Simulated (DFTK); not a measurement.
**LaBi in DFTK: convergence with cutoff**

Crystal: LaBi.

```
Bi La
1.0
     0.00000    3.28250    3.28250
     3.28250    0.00000    3.28250
     3.28250    3.28250    0.00000
Bi La
1 1
Direct
  0.50000 0.50000 0.50000
  0.00000 0.00000 0.00000
```

* Program: DFTK 0.8.2
* Task: convergence study
* Functional: PBEsol
* Potentials or basis: PseudoDojo 0.4 stringent (PBEsol)
* Cutoff: 517 eV
* k mesh: 3 × 3 × 3
* Occupations: fermi-dirac, width 0.02 eV
* Spin: no spin polarisation

These are the settings of the first run; the series varies cutoff, with any setting tied to it.

Hardware: 1 thread of AMD EPYC 7R43 64-Core Processor (Zen 3) (shared host).

| cutoff | energy less the tightest run, at zero smearing (meV/atom) | pressure (GPa) | SCF cycles |
| --- | --- | --- | --- |
| 517.016 eV | 5154.21 | -90.06 | 10 |
| 680.285 eV | 817.48 | -19.16 | 10 |
| 816.342 eV | 170.46 | -4.60 | 11 |
| 1034.03 eV | 16.50 | -0.58 | 16 |
| 1278.93 eV | 1.85 | -0.06 | 16 |
| 1496.63 eV | 0.90 | -0.02 | 16 |
| 1795.95 eV | 0.54 | -0.02 | 16 |
| 2176.91 eV | 0.00 | -0.03 | 16 |

Against the tightest run, the energy stays within 1 meV/atom from 1496.63 eV on; the pressure stays within 0.1 GPa from 1278.93 eV on. The tightest run that finished is the yardstick and may itself not be fully converged.

Caveat, for the tightest run too: the k mesh is coarse (spacing up to 0.55 Å⁻¹), so the values aren't converged.

Cost: 8 timed runs behind this needed 15 s to 3.6 min of wall time each (median 72 s), on one thread of AMD EPYC 7R43 (Zen 3). Launch command: `julia --threads=1 run.jl`. The machines were shared with other jobs.
